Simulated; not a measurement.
## LiF (Griceite): the effect of target pressure

Crystal: LiF (Griceite).

```
F Li
1.0
     0.00000    2.01400    2.01400
     2.01400    0.00000    2.01400
     2.01400    2.01400    0.00000
F Li
1 1
Direct
  0.50000 0.50000 0.50000
  0.00000 0.00000 0.00000
```

Alike in all runs:

| Item | Value |
| --- | --- |
| Program | unnamed code |
| Task | relaxation of cell and atoms |
| Functional | PBEsol |
| Potentials or basis | all-electron LAPW, scalar-relativistic |
| Basis error allowed | 0.001 eV/atom |
| k mesh | 11 × 11 × 11 |
| Occupations | fermi-dirac, width 0.05 eV |
| Spin | no spin polarisation |

Each run relaxes the cell or the atoms first.

```csv
target pressure,relaxed volume (Å³/atom),gap on the mesh (eV)
0 GPa,8.03,9.05
5 GPa,7.56,9.62
10 GPa,7.20,10.10
20 GPa,?,?
30 GPa,6.28,11.64
```

**Question.** What does the run with target pressure 20 GPa give?

**Answer.** Relaxed volume 6.67 Å³/atom; gap on the mesh 10.94 eV.

Worked out: In Murnaghan's law V^(-B') rises as a straight line in P. The other rows fit best with B' = 3.8, V0 = 8.03 Å³/atom and B0 = 74 GPa, which gives 6.67 Å³/atom at 20 GPa, against the run's 6.67. A parabola through the other rows of the gap on the mesh, of slope 0.0765 eV per GPa there, gives 10.97 eV, against the run's 10.94.

Caveats: an odd mesh through Γ misses points on the zone boundary, where band edges often lie; the volume moved by over 15 % (some runs).

Timing: 5 timed runs behind this (PBEsol cell relaxation; inputs of 2 atoms) took 9 to 14 s of wall time each (median 13 s), on one thread of Arm Neoverse V2. Launch command: `dft run input.yaml --threads 1 --pin off --max-ram 3072MiB --backend cpu --events-out ev --progress --plain --runs-dir out`. The hosts were shared with other jobs. The program was a development build.
